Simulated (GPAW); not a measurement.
Input of a GPAW 26.7.0 run:

Contents of run.py:

```python
from ase.dft.bandgap import bandgap
from ase.io import read, write
from ase.units import GPa
from gpaw import GPAW, PW

atoms = read('POSCAR')
atoms.set_initial_magnetic_moments([7.0, 0.0])

calc = GPAW(mode=PW(800),
            xc='PBE',
            kpts={'size': (8, 8, 8), 'gamma': True},
            occupations={'name': 'methfessel-paxton', 'order': 0, 'width': 0.026000000000000002},
            nbands=25,
            convergence={'density': 1e-05, 'energy': 1e-05},
            maxiter=150,
            txt='gpaw.txt')
atoms.calc = calc
energy = atoms.get_potential_energy()
forces = atoms.get_forces()
stress = atoms.get_stress()
calc.write('gs.gpw')
write('result.traj', atoms)
print(f'Energy: {energy:.6f} eV')
print('Forces (eV/A):')
print(forces.round(4))
print('Stress (GPa):', (stress / GPa).round(3))
print('Moments:', calc.get_magnetic_moments().round(3))
print('Fermi level:', round(calc.get_fermi_level(), 4), 'eV')
print(f'Gap: {bandgap(calc)[0]:.4f} eV, direct: {bandgap(calc, direct=True)[0]:.4f} eV')
```

File POSCAR:

```
EuS
1.0
    0.0000000000      2.9785000000      2.9785000000
    2.9785000000      0.0000000000      2.9785000000
    2.9785000000      2.9785000000      0.0000000000
Eu S
1 1
Direct
    0.0000000000      0.0000000000      0.0000000000
    0.5000000000      0.5000000000      0.5000000000
```

Potentials or basis: GPAW PAW data sets (gpaw-data 1.2.1), pw.

Command:

```bash
$ OMP_NUM_THREADS=1 python run.py
```

(1) Predict the site moments.

(2) Predict the net moment.

(3) Estimate the pressure.

Answers

(1) Eu +6.62; S -0.06 μB.

(2) 6.99 μB per cell.

(3) -2.4 GPa.

Caveat: one-centre terms of the f shell are cut off; spin-orbit coupling is left out, which moves the levels of the heavy elements; a cell with one magnetic atom can't hold antiferromagnetic order, which such compounds often take; without U or exact exchange the f levels are misplaced, which can close gaps and shift moments and volumes.

**The experiment to reproduce.**

From “Crystal-field mediated electronic transitions of EuS up to 35 GPa”, 2022, pmc:8786971, for a powder of EuS at 300 K: band gap 1.72 eV (optical).

A measured gap of EuS is 1.72 eV (optical; 300 K; powder; “Crystal-field mediated electronic transitions of EuS up to 35 GPa”, 2022, pmc:8786971); the calculated 0.00 eV misses it by -1.72 eV. So large a miss can be the level of theory's own, or it may mean another phase, state or a wrong row. Spin-orbit coupling on Eu is left out. The value is that of PBE on a finite k mesh, which can miss the band edges, without temperature or zero-point motion. Semilocal functionals fall short of measured gaps as a rule. The run's magnetic order (collinear spin, ferromagnetic start) needn't be the measured crystal's.

Timing: the PBE single point behind this (2 atoms in its input) took 2.1 min on one thread of Arm Neoverse V1. The host was shared with other jobs.
